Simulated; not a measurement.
# All-electron card of InBi

```
CELL_PARAMETERS angstrom
4.85884 0.00000 0.00000
0.00000 4.85884 0.00000
0.00000 0.00000 5.17545
ATOMIC_POSITIONS crystal
In 0.00000 0.50000 0.50486
In 0.50000 0.00000 0.49514
Bi 0.50000 0.50000 0.00000
Bi 0.00000 0.00000 0.00000
```

Atoms are numbered in the order listed.

Structure from Materials Project entry mp-569765 (possibly hypothetical), not relaxed further.

No spin–orbit coupling, which matters for the heavy atoms here.

All numbers are computed: DFT, PBE, all-electron LAPW, scalar-relativistic; DFT, PBE, PAW with the program's default frozen-core files, scalar-relativistic.

For LAPW: a Γ-centred 9×9×8 k mesh, Fermi–Dirac smearing of 0.08 eV, basis error target 1 meV/atom, no spin polarisation. PAW takes a cutoff of 420 eV at this cell. The runs share mesh, smearing and spin set-up. Values come from LAPW unless marked.

```
Band gap                                                                                                               : none: bands cross the Fermi level, a metal
Stress xx, yy, zz (compression positive)                                                                               : 0.20, 0.20, -0.40 GPa
Largest force                                                                                                          : 0.026 eV/Å on In1
Density of states at the Fermi level (0.2 eV bin)                                                                      : 1.78 states/eV per cell
Löwdin charges (with 0.10 e of the cell spilling out of the atomic basis, so their sizes and signs hang on that basis) : In1 -0.13, Bi3 0.18 e
Bader charges (from the PAW run)                                                                                       : In1 +0.14, Bi3 -0.14 e
Volume per atom                                                                                                        : 30.55 Å³
Pressure at this cell                                                                                                  : 0.00 GPa
```

Timing: of two timed runs behind this (inputs of 4 atoms), the shorter took 40 s of wall time and the longer 2 min, on one thread (processor not recorded). The program was a development build.
